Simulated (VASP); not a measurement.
# SiC: how does this run end? (GW0, energies updated in G on PBE)

SiC, F-43m (no. 216), 2 atoms in the cell. PBE, GW; PAW potentials Si_GW, C_GW (PBE set).

INCAR.step1:
```
SYSTEM = SiC
ALGO = Normal ; EDIFF = 1E-8
ENCUT = 500 ; GGA = PE
ISMEAR = 0 ; LASPH = .TRUE.
LCHARG = .FALSE. ; LREAL = .FALSE.
LWAVE = .TRUE. ; NELM = 150
PREC = Accurate ; SIGMA = 0.05
```

INCAR.step2, as INCAR.step1 but for:
```
- ALGO = Normal
- NELM = 150
+ ALGO = Exact
+ ISTART = 1
+ NBANDS = 72
+ NELM = 1
```

INCAR.step3:
```
SYSTEM = SiC
ALGO = EVGW0 ; ENCUT = 500
ENCUTGW = 130 ; GGA = PE
ISMEAR = 0 ; ISTART = 1
LASPH = .TRUE. ; LCHARG = .FALSE.
LREAL = .FALSE. ; LWAVE = .FALSE.
NBANDS = 72 ; NBANDSGW = 12
NELMGW = 4 ; NOMEGA = 48
PREC = Accurate ; PRECFOCK = Fast
SIGMA = 0.05
```

KPOINTS:
```
k-points
0
Gamma
  2 2 2
```

POSCAR:
```
SiC
1.0
    0.0000000000      2.1790000000      2.1790000000
    2.1790000000      0.0000000000      2.1790000000
    2.1790000000      2.1790000000      0.0000000000
Si C
1 1
Direct
    0.0000000000      0.0000000000      0.0000000000
    0.7500000000      0.7500000000      0.7500000000
```

Commands (each step's output is kept before the next begins):
```
cat potpaw_PBE.64/Si_GW/POTCAR potpaw_PBE.64/C_GW/POTCAR > POTCAR
cp INCAR.step1 INCAR
mpirun -np 4 vasp_std > vasp.out
cp INCAR.step2 INCAR
mpirun -np 4 vasp_std > vasp.out
cp INCAR.step3 INCAR
mpirun -np 4 vasp_std > vasp.out
```

## Answer

The run ends normally, but its results are wrong: correction of the gap between the band edges on the mesh 7.34 in place of 0.56 eV; quasiparticle gap at the zone centre 13.93 in place of 7.21 eV.

Cause: no long-wave limit (WAVEDER missing). LOPTICS writes the orbitals' derivatives to WAVEDER, and the screening at long wavelengths is built from them.

Changes that mend it:
```
(step 2)
+ LOPTICS = True
```

The working inputs serve as the yardstick here. Their own meshes and cutoffs needn't be converged.

Cost: 3 timed runs behind this (inputs of 2 atoms) took 9.6 s to 4.6 min of wall time each, on 4 MPI ranks of Intel Xeon Platinum 8488C (Sapphire Rapids). For example: PBE relaxation, 4.6 min. The hosts were shared, so the times are rough.
